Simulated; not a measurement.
# Band structure of Ac

```
CELL_PARAMETERS angstrom
0.00000 2.65550 2.65550
2.65550 0.00000 2.65550
2.65550 2.65550 0.00000
ATOMIC_POSITIONS crystal
Ac 0.00000 0.00000 0.00000
```

The cell comes from COD entry 9008458, which wasn't checked; take it as a given geometry.

Spin–orbit coupling is left out, though it moves levels of the heavy atoms by tenths of an eV or more.

These are results of DFT, PBE, all-electron LAPW, scalar-relativistic, not measurements.

The runs use a Γ-centred 11×11×11 k mesh, Fermi–Dirac smearing of 0.05 eV, basis error target 1 meV/atom, no spin polarisation.

Points in fractions of the reciprocal vectors of this cell: Γ (0, 0, 0), X (0.5, 0, 0.5), U (0.625, 0.25, 0.625), K (0.375, 0.375, 0.75), L (0.5, 0.5, 0.5), W (0.5, 0.25, 0.75). The path joins them by straight lines in the order Γ–X–U–K–Γ–L–W–X; legs that retrace an earlier one aren't tabulated. Energies are in eV from the Fermi level.

**Question.** Metal or insulator at this level of theory?

**Answer.** No gap opens: metallic or semimetallic.

**Question.** Tabulate bands 12 to 16, counted from the lowest band of the run, along the path.

**Answer.** 
```tsv
k (1/Å)	point	band 12	band 13	band 14	band 15	band 16
0.00	Γ	-14.10	-4.27	1.69	1.69	1.69
0.30		-14.23	-3.45	0.47	2.06	2.06
0.59		-14.51	-1.95	-0.72	1.31	2.99
0.89		-14.78	-2.15	-1.47	2.78	4.00
1.18	X	-14.89	-2.52	-1.73	3.98	4.43
1.29		-14.88	-2.44	-1.64	3.85	4.34
1.39		-14.84	-2.25	-1.35	3.48	4.10
1.50		-14.79	-2.01	-0.85	2.96	3.76
1.60	U	-14.72	-1.75	-0.23	2.38	3.40
1.78		-14.75	-1.34	0.09	1.60	2.61
1.96		-14.80	-0.79	0.04	1.03	2.28
2.14		-14.75	-1.34	0.09	1.60	2.61
2.33	K	-14.72	-1.75	-0.23	2.38	3.40
2.64		-14.47	-0.85	0.41	0.85	2.55
2.95		-14.25	-1.64	0.17	0.98	2.36
3.27		-14.13	-3.38	0.60	1.90	1.92
3.58	Γ	-14.10	-4.27	1.69	1.69	1.69
3.84		-14.14	-3.67	0.84	1.85	1.85
4.09		-14.24	-2.61	0.71	1.87	1.87
4.35		-14.34	-2.34	1.55	1.55	1.99
4.61	L	-14.38	-2.37	1.39	1.39	2.23
4.81		-14.43	-1.96	0.52	1.66	2.78
5.02		-14.58	-0.99	-0.33	1.89	2.40
5.23		-14.80	-0.79	0.04	1.03	2.28
5.44	W	-14.95	-0.91	0.69	0.69	1.71
5.59		-14.94	-1.29	-0.29	1.79	2.23
5.74		-14.92	-1.91	-1.07	2.87	3.24
5.89		-14.90	-2.36	-1.56	3.70	4.10
6.03	X	-14.89	-2.52	-1.73	3.98	4.43
```

Cost: the run behind this took 7.9 s (wall time) on one thread (processor not recorded). The program was a development build.
